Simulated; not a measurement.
WS2, a slab with vacuum:

```
W S
1.0
     3.18352    0.00000    0.00000
    -1.59176    2.75701    0.00000
     0.00000    0.00000   16.95058
W S
1 2
Direct
  0.00000 0.00000 0.00000
  0.33333 0.66667 0.09200
  0.33333 0.66667 0.90800
```

Base run:

```yaml
Program: an electronic-structure code
Functional: r2SCAN
Potentials_or_basis: all-electron LAPW, scalar-relativistic
Cutoff: 259 eV (chosen from the basis error)
Basis_error_allowed: 0.002 eV/atom
k_mesh: 10 × 10 × 2
Occupations: fermi-dirac, width 0.05 eV
Spin: no spin polarisation
```

Its results: band gap on the k mesh 2.09 eV, indirect (least direct gap 2.28 eV); largest force 0.021 eV/Å.

Task: The run is repeated on the same cell with these changes: functional from r2SCAN to PBEsol. What comes out?

Result: Band gap on the k mesh 1.99 eV, indirect (least direct gap 2.15 eV); largest force 0.124 eV/Å.

r2SCAN gives the wider gap, since meta-GGAs in the generalised Kohn-Sham scheme recover part of the derivative discontinuity.

Caveats: spin-orbit coupling is left out, which moves the levels of the heavy elements.

A k mesh can miss the band edges.

Wall time of the runs with 3 atoms in the input: PBEsol band structure, 52 s; r2SCAN band structure, 60 s. They ran on 2 threads of Arm Neoverse V2. This isn't a like-for-like benchmark. The hosts were shared with other jobs. The program was a development build.
